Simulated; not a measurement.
## Calculated quadrupolar parameters for LaZn₃P₃

The cell is a computed structure from the Materials Project (it need not be an observed phase).

Space group P6_3/mmc (No. 194); a = 4.0490, c = 20.1838 Å, γ = 120.00°.

```
site  Wyckoff  site symmetry       x       y       z
  La       2a           -3m.  0.0000  0.0000  0.5000
 Zn3       2d           -6m2  0.6667  0.3333  0.2500
 Zn5       4f            3m.  0.6667  0.3333  0.6312
  P9       4f            3m.  0.6667  0.3333  0.0896
 P13       2c           -6m2  0.6667  0.3333  0.7500
```

One atom of each set is listed.

Level of theory: DFT, PBE, plane waves and PAW, scalar-relativistic, 420 eV cutoff, Γ-centred 8×8×2 k-points, Fermi–Dirac smearing 0.02 eV.

C_Q = eQV_zz/h, which is 24.18 MHz for Q = 1 b and V_zz = 10²¹ V/m²; η = (V_xx − V_yy)/V_zz.

La-139: I = 7/2, Q = 206.0 mb; 67Zn: I = 5/2, Q = 122.0 mb. Quadrupole moments are those of Pyykkö's year-2017 table.

Question: What field gradients does the calculation give at each kind of site?

Answer: 

| site | atoms | first shell | V_zz (10²¹ V/m²) | η | C_Q (MHz) |
| --- | --- | --- | --- | --- | --- |
| La | 2 | 6 P at 2.96 Å | 3.60 | 0.00 | 17.9 |
| Zn3 | 2 | 3 P at 2.34 Å; also 2 P at 3.24 Å | 13.28 | 0.00 | 39.2 |
| Zn5 | 4 | 4 P at 2.40–2.48 Å | -0.95 | 0.00 | -2.80 |
| P9 | 4 | 3 Zn at 2.48 Å; also 3 La at 2.96 Å, 1 Zn at 3.24 Å | -2.19 | 0.00 | – |
| P13 | 2 | 5 Zn at 2.34–2.40 Å | 3.03 | 0.00 | – |

An axis of threefold or higher order runs through La, Zn3, Zn5, P9 and P13, so V_zz lies along it and η is zero.

P has no stable isotope with a ground-state quadrupole moment in the table, so no C_Q is given.

Without spin–orbit coupling (the program notes it for La) the gradients can shift by some per cent, and by up to a factor of two, as the program warns. With a gap of 0.2 eV on this mesh, small gradients can still move by 0.1 × 10²¹ V/m² or more as the k-mesh gets denser.

The run took 25 s of wall time (25 s of CPU time) and 0.84 GiB at its peak, on 1 thread of Intel Xeon 6975P-C (Granite Rapids) (x86_64; 16 cores open to the job, memory cap 2.5 GiB, no GPU), a shared host with a load of 0.6 a core.
